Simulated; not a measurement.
**Run times of several calculations on IF7**

Cell: 16 atoms, space group Aea2, a = 8.907 Å, b = 5.237 Å, c = 5.237 Å, α = 109.74°, β = 90.00°, γ = 90.00°.

All runs are DFT with the program on 1 thread of Arm Neoverse V1 (aarch64; 8 cores open to the job, memory cap 2.5 GiB, no GPU), a shared host.

**Question.** Rank the runs by wall time, shortest first.
A. single point, PBE, 420 eV, 3×4×4 k-points, smearing 0.02 eV
B. single point, PBE with spin–orbit coupling, 420 eV, 3×4×4 k-points, smearing 0.02 eV
C. single point, r2SCAN, 500 eV, 3×4×4 k-points, smearing 0.02 eV

**Answer.** A (53 s, 0.51 GiB), C (94 s, 0.93 GiB), B (7.8 min, 1.5 GiB).
